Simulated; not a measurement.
The system is VO2.

```xyz
12
Lattice="2.9330 0.0000 0.0000 1.1360 7.2714 0.0000 1.2853 -0.0014 7.3029" Properties=species:S:1:pos:R:3 pbc="T T T"
V     2.5254    5.9537    3.5158
V     4.0661    3.7692    5.9845
V     1.2882    3.5008    1.3184
V     2.8289    1.3164    3.7871
O     2.5666    4.6100    6.9098
O     3.9624    6.8791    2.6753
O     2.7877    2.6600    0.3931
O     1.3919    0.3909    4.6276
O     1.2069    2.1534    2.7788
O     2.6041    4.5153    2.1449
O     2.7503    2.7547    5.1580
O     4.1474    5.1166    4.5241
```

The cell comes from a database or a generator and needn't be the stable form of this composition.

* Program: an electronic-structure code
* Task: relaxation of cell and atoms
* Functional: RPBE
* Dispersion: D3(BJ)
* Potentials or basis: built-in PAW
* Cutoff: 420 eV (not typed: the program's choice for these potentials)
* k mesh: 9 × 4 × 4
* Occupations: fermi-dirac, width 0.05 eV
* Spin: collinear spin, ferromagnetic start
* Starting moments: [2.0, 2.0, 2.0, 2.0, 0.0, 0.0, 0.0, 0.0, 0.0, 0.0, 0.0, 0.0] μB

At the start: volume 12.98 Å³/atom.

Task: Where does the relaxation end?

Result: It ends after 21 steps and the volume is 11.03 Å³/atom (-15.0 %); space group C2/m (No. 12, to 0.05 Å); moment 4.00 μB per cell.

The path:
| step | energy change (eV) | largest force (eV/Å) | volume (Å³) |
| --- | --- | --- | --- |
| 1 | 0.0000 | 0.5824 | 155.75 |
| 2 | -0.8621 | 0.7116 | 143.44 |
| 3 | -1.2218 | 0.4633 | 131.29 |
| 4 | -1.2221 | 1.0974 | 135.76 |
| 5 | -1.3547 | 0.1400 | 134.85 |
| 6 | -1.3669 | 0.0363 | 134.75 |
| 7 | -1.3670 | 0.0329 | 134.84 |
| 8 | -1.3674 | 0.0018 | 134.80 |
| 9 | -1.3683 | 0.0061 | 134.67 |
| 10 | -1.3686 | 0.0209 | 134.69 |
| 11 | -1.3691 | 0.0201 | 134.66 |
| 12 | -1.3720 | 0.0536 | 134.23 |
| 13 | -1.3768 | 0.0916 | 133.49 |
| 14 | -1.3766 | 0.0261 | 133.63 |
| 15 | -1.3772 | 0.0097 | 133.51 |
| 16 | -1.3414 | 0.0094 | 133.51 |
| 17 | -1.3480 | 0.0500 | 132.26 |
| 18 | -1.3476 | 0.0061 | 132.53 |
| 19 | -1.3440 | 0.0061 | 132.53 |
| 20 | -1.3449 | 0.0021 | 132.38 |
| 21 | -1.3442 | 0.0021 | 132.38 |

Final structure:
```xyz
12
Lattice="2.7884 0.0634 0.0329 1.2371 6.7822 0.3306 1.3039 0.3456 7.0593" Properties=species:S:1:pos:R:3 pbc="T T T"
V     2.6189    5.7584    3.4342
V     4.0263    3.8970    5.9698
V     1.3031    3.2941    1.4530
V     2.7106    1.4327    3.9886
O     2.6012    4.7682    6.8379
O     3.9963    6.8674    2.7977
O     2.7283    2.4229    0.5849
O     1.3332    0.3238    4.6251
O     1.3078    2.2999    2.9719
O     2.6629    4.4976    2.1327
O     2.6666    2.6935    5.2901
O     4.0217    4.8913    4.4509
```

Caveat: the volume moved by over 15 %; the plane-wave basis is chosen anew once the cell has moved, so the energies of steps on either side of that aren't comparable; the pressure holds a Pulay correction of +0.7 GPa for the finite cutoff; the PAW data sets come from PBE, with cores solved anew for the run's functional, which leaves a small shift of forces and pressure.

Cost: the RPBE+D3(BJ) cell relaxation behind this (12 atoms in its input) took 24 min of wall time on 4 threads of Intel Xeon at 2.5 GHz (Skylake/Cascade Lake), with a peak memory of 1.4 GiB. Launch command: `dft run input.yaml --threads 4 --pin off --max-ram 11264MiB --backend cpu --events-out ev --progress --plain --runs-dir out`. The host was shared, and the program was a development build.
